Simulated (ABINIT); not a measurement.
The system is HgF2.

```
Hg F
1.0
     0.00000    2.77000    2.77000
     2.77000    0.00000    2.77000
     2.77000    2.77000    0.00000
Hg F
1 2
Direct
  0.00000 0.00000 0.00000
  0.75000 0.75000 0.75000
  0.25000 0.25000 0.25000
```

* Program: ABINIT 10.8.3 (patched build)
* Task: relaxation of cell and atoms
* Functional: PBE
* Potentials or basis: PseudoDojo NC SR PBE v0.4.1 standard
* Cutoff: 1143 eV
* k mesh: 6 × 6 × 6
* Occupations: fermi-dirac, width 0.05 eV
* Spin: no spin polarisation

At the start: pressure 5.1 GPa; volume 14.17 Å³/atom.

Question: Where does the relaxation end?

Answer: Over 5 steps the energy falls by 11.6 meV/atom and the volume is 14.93 Å³/atom (+5.4 %); space group Fm-3m (No. 225, to 0.05 Å).

Step by step:
```csv
step,energy change (eV),largest force (eV/Å),pressure (GPa),volume (Å³)
1,0.0000,0.0000,5.14,42.51
2,-0.0180,0.0000,3.46,43.18
3,-0.0346,0.0000,0.26,44.65
4,-0.0347,0.0000,0.02,44.78
5,-0.0347,0.0000,0.00,44.79
```

Final structure:
```
CELL_PARAMETERS angstrom
0.00000 2.81866 2.81866
2.81866 0.00000 2.81866
2.81866 2.81866 0.00000
ATOMIC_POSITIONS crystal
Hg 0.00000 0.00000 0.00000
F 0.75000 0.75000 0.75000
F 0.25000 0.25000 0.25000
```

Timing: the PBE cell relaxation behind this (3 atoms in its input) took 4.8 min of wall time on one thread of Arm Neoverse V1. Command: `abinit run.abi > log 2>&1`. The host was shared with other jobs, which can slow a run.
